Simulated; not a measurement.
Input and command of a plane-wave DFT calculation:

```yaml
crystal:
  lattice:
    - [3.830406, 0.0, 0.0]
    - [0.0, 3.830406, 0.0]
    - [0.0, 0.0, 3.830406]
  atoms:
    - { symbol: Ca, position: [0.0, 0.0, 0.0] }
    - { symbol: V, position: [0.5, 0.5, 0.5] }
    - { symbol: O, position: [0.5, 0.5, 0.0] }
    - { symbol: O, position: [0.5, 0.0, 0.5] }
    - { symbol: O, position: [0.0, 0.5, 0.5] }
basis:
  ecutwfc: 500
kpoints:
  mp_grid: { grid: [10, 10, 10] }
hamiltonian:
  xc: r2scan
scf:
  occupations: { method: gaussian, width: 0.1 }
  lower_state_search: "off"
output:
  forces: true
  stress: true
  eigenvalues: true
  write_density: true
  write_potential: true
  elf: true
  volumetric_format: npy
```

```bash
dft run input.yaml --threads 1 --pin off --max-ram 2560MiB --backend cpu --events-out ev --progress --plain --runs-dir out
```

Processor: Arm Neoverse V1, 1 thread, on a host shared with other jobs.

Q: How long does it run, and how much memory does it take?

A: About 17 s on 1 thread of Arm Neoverse V1, on a shared host, peak memory 0.48 GiB. It solves 26 bands at 56 k points (the mesh reduced by the symmetry that the task leaves, which can be less than the crystal's) with about 1365 plane waves, in 9 SCF iterations.
